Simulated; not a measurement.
## GaN (F-43m): LDA against PBEsol and r²SCAN

```yaml
crystal:
  lattice:
    - [0.00000, 2.22770, 2.22770]
    - [2.22770, 0.00000, 2.22770]
    - [2.22770, 2.22770, 0.00000]
  atoms:
    - { symbol: Ga, position: [0.00000, 0.00000, 0.00000] }
    - { symbol: N, position: [0.25000, 0.25000, 0.25000] }
```

This cell (11.06 Å³ an atom) was relaxed by PAW under LDA, and each functional gets its own cell relaxed so. Quantity: Kohn-Sham band edges (generalised Kohn-Sham for r²SCAN; the gap between refined extrema, the direct gap on the fine mesh). The structure is a database entry and needn't be the stable phase.

Runs: (1) LDA, all-electron LAPW, scalar-relativistic; k mesh 10×10×10, fixed occupations, basis error target 1 meV/atom. (2) PBEsol, all-electron LAPW, scalar-relativistic; k mesh 8×8×8, fixed occupations, basis error target 1 meV/atom. (3) r²SCAN, all-electron LAPW, scalar-relativistic; k mesh 10×10×10, fixed occupations, basis error target 1 meV/atom.

Under LDA: gap = 1.96 eV, least direct gap = 1.96 eV, electron conductivity mass = 0.177 mₑ, ε∞ without local fields (PAW) = 5.99.

Q: Which way does PBEsol move the volume, and by how much?

A: a = 4.498 Å, 11.38 Å³ an atom: 2.9 % larger.

Q: What does PBEsol give for these quantities?

A: 

```json
{"quantity": "gap", "LDA": "1.96 eV", "PBEsol": "1.72 eV", "change": "-12 %"}
{"quantity": "least direct gap", "LDA": "1.96 eV", "PBEsol": "1.72 eV", "change": "-12 %"}
{"quantity": "electron conductivity mass", "LDA": "0.177 mₑ", "PBEsol": "0.155 mₑ", "change": "-12 %"}
{"quantity": "ε∞ without local fields (PAW)", "LDA": "5.99", "PBEsol": "6.19", "change": "+3 %"}
```

Q: Which way does r²SCAN move the volume, and by how much?

A: a = 4.498 Å, 11.37 Å³ an atom: 2.9 % larger.

Q: What does r²SCAN give for these quantities?

A: 

| quantity | LDA | r²SCAN | change |
| --- | --- | --- | --- |
| gap | 1.96 eV | 2.19 eV | +11 % |
| least direct gap | 1.96 eV | 2.19 eV | +11 % |
| electron conductivity mass | 0.177 mₑ | 0.172 mₑ | -3 % |
| ε∞ without local fields (PAW) | 5.99 | 5.45 | -9 % |

Known limits: no spin-orbit coupling on heavy atoms; semilocal gaps are low, and light masses and ε∞ follow the gap; this zinc-blende form is metastable at ambient conditions.

Run times: 9 timed runs behind this (inputs of 2 atoms) took 7.7 to 83 s of wall time each (median 28 s), on one thread of Arm Neoverse V1 or Arm Neoverse V2. Among them: LDA band structure (2 runs), 24 to 61 s each; PBEsol band structure (2 runs), 28 to 83 s each; r2SCAN band structure (2 runs), 47 to 75 s each. Launch command: `dft run input.yaml --threads 1 --pin off --max-ram 3072MiB --backend cpu --events-out ev --progress --plain --runs-dir out`. This isn't a like-for-like benchmark. The hosts were shared, and the program was a development build.
